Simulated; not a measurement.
LiPb, one cell by several methods

```xyz
2
Lattice="3.5220 0.0000 0.0000 0.0000 3.5220 0.0000 0.0000 0.0000 3.5220" Properties=species:S:1:pos:R:3 pbc="T T T"
Li    1.7610    1.7610    1.7610
Pb    0.0000    0.0000    0.0000
```

Atoms are numbered in the order listed.

The cell is COD entry 1522614, as deposited and not checked against the literature; nothing was relaxed. It is an old determination, and later ones may differ.

Spin–orbit coupling is left out, though it moves levels of the heavy atoms by tenths of an eV or more.

Methods: DFT, PBEsol, PAW with the program's default frozen-core files, scalar-relativistic; DFT, PBEsol, all-electron LAPW, scalar-relativistic.

For PAW: a Γ-centred 10×10×10 k mesh, Fermi–Dirac smearing of 0.03 eV, cutoff 420 eV, no spin polarisation; the PAW files were made with PBE, and the program remakes their frozen cores for this functional. LAPW targets a basis error of 0.5 meV/atom. The runs share mesh, smearing and spin set-up. Plane-wave (PAW) pressures include the program's estimate of the Pulay term.

Stress and pressure are positive in compression.

Levels count from the Fermi level.

| quantity | PAW | LAPW |
| --- | --- | --- |
| pressure (GPa) | -0.45 | -0.45 |
| highest filled level at X (eV) | -3.987 | -3.987 |
| lowest empty level at X (eV) | 4.692 | 4.691 |
| highest filled level at R (eV) | -0.570 | -0.571 |
| lowest empty level at R (eV) | 2.556 | 2.556 |

Of two timed runs behind this (inputs of 2 atoms), the shorter took 4.3 s of wall time and the longer 11 s, on one thread (processor not recorded). The program was a development build.
